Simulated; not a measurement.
Runs of the program on LaTe. Symmetry: Fm-3m, No. 225, cubic system. The conventional cell has a = 6.436 Å, b = 6.436 Å, c = 6.436 Å, α = 90.00°, β = 90.00°, γ = 90.00°. La (site symmetry m-3m) is surrounded by 6 Te at 3.22 Å. Te (site symmetry m-3m) is surrounded by 6 La at 3.22 Å.

```csv
task,level,cell,cutoff (eV),points for each segment of the path,gap on the mesh (eV),pressure (GPa)
single point,PBE0,as given,420,-,none,0.5
relaxation of cell and atoms,HF,relaxed,420,-,none,0.0
band structure,HSE06,as given,420,4,none,0.5
single point,r2SCANh,as given,500,-,none,(a)
single point,r2SCAN0,as given,500,-,none,1.0
```

Alike in all rows: potentials or basis built-in PAW; no spin polarisation; k mesh 4 × 4 × 4; smearing fermi-dirac 0.05 eV; the mesh is coarse, so values aren't converged.

Question: Fill in the values left out.

Answer: (a) 1.3.

Caveats: all runs use coarse meshes; the magnetic or orbital state may not be the lowest; the PAW data sets come from PBE, with cores solved anew for the run's functional, which leaves a small shift of forces and pressure; the thresholds are loose for stress (some runs); the plane-wave basis is chosen anew once the cell has moved, so the energies of steps on either side of that aren't comparable (some runs); spin-orbit coupling is left out, which moves the levels of the heavy elements (some runs).

A k mesh can miss the band edges, and the runs leave out spin-orbit coupling on La, Te.

A gap of «none» marks a metal or a gap under the smearing width.

Time and hardware: 5 timed runs behind this (inputs of 2 atoms) took 12 s to 2.6 min of wall time each (median 20 s), on 2 threads of AMD EPYC 7R13 (Zen 3) or AMD EPYC 7R43 (Zen 3), plus one NVIDIA H100 GPU for 4 of the runs. For example: PBE0 single point, 12 s on one NVIDIA H100 GPU, with 2 threads; HF cell relaxation, 2.6 min on one NVIDIA H100 GPU, with 2 threads. Each time covers all that its run computed. The hosts were shared, and the program was a development build.
